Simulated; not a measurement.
## Ag3BO3 (R32): the band gap by level of theory

All numbers come from a PAW code. (Simulation; no magnetic order is allowed.)

Ag3BO3 (started from an entry of an open crystallographic database), relaxed with r2SCAN. It is trigonal, R32 (No. 155); a = 10.077 Å, c = 3.184 Å in the conventional setting, 13.34 Å³ an atom. Around Ag lie 2 O at 2.18 Å; around B lie 3 O at 1.37 Å; around O lie 1 B at 1.37 Å and 2 Ag at 2.18 Å.

```cif
data_structure
_symmetry_space_group_name_H-M 'P 1'
_symmetry_Int_Tables_number 1
_cell_length_a 5.9142
_cell_length_b 5.9142
_cell_length_c 5.9142
_cell_angle_alpha 116.852
_cell_angle_beta 116.852
_cell_angle_gamma 116.852
_cell_volume 93.35
loop_
_atom_site_label
_atom_site_type_symbol
_atom_site_fract_x
_atom_site_fract_y
_atom_site_fract_z
_atom_site_occupancy
Ag1 Ag 0.48789 0.51211 0.00000 1
Ag2 Ag 0.00000 0.48789 0.51211 1
Ag3 Ag 0.51211 0.00000 0.48789 1
B1 B 0.00000 0.00000 0.00000 1
O1 O 0.86377 0.13623 0.00000 1
O2 O 0.00000 0.86377 0.13623 1
O3 O 0.13623 0.00000 0.86377 1
```

Relaxed lattice by functional, symmetry kept:
```csv
functional,k mesh,a (Å),c (Å),volume (Å³/atom)
PBE,8×8×8,10.118,3.315,13.99
r2SCAN,8×8×8,10.077,3.184,13.34
```

Gaps on the r2SCAN cell, each the least over its mesh and the special points:
```tsv
level	k mesh	gap (eV)	kind	edges	least direct gap (eV)
PBE	8×8×8	none (overlap 0.51)	–	–	–
PBE+SOC	8×8×8	none (overlap 0.48)	–	–	–
r2SCAN	8×8×8	none (overlap 0.54)	–	–	–
```
All runs use a smearing of 0.02 eV.
Wave cutoffs: 420 eV, 500 eV (r2SCAN).

With r2SCAN the bands overlap by 0.54 eV (counted from 1, band 39 peaks at L and band 40 bottoms out at Γ): no gap. PBE+SOC gives no gap: the lowest nominally empty band dips 0.48 eV below the top of the last filled one (its bottom at Γ, the top at L), so the cell is a metal or semimetal at this level.

No level opens a gap, but no hybrid is among them, and semilocal functionals can close a real gap.

Only the levels marked +SOC include spin-orbit coupling.

Timing: 5 timed runs behind this (inputs of 7 atoms) needed 18 s to 2.5 min of wall time each (median 43 s), on 2 threads of AMD EPYC 7R13 (Zen 3), plus one NVIDIA H100 GPU for one of the runs. Of these: PBE band structure, 26 s on 2 threads; r2SCAN single point, 43 s on 2 threads; r2SCAN relaxation, 2 min on 2 threads; PBE relaxation, 2.5 min on 2 threads. Launch command of the longest: `dft run input.yaml --threads 2 --pin off --max-ram 18432MiB --backend cpu --events-out ev --progress --plain --runs-dir out`. Each time covers all that its run computed. The hosts were shared with other jobs. The program was a development build.
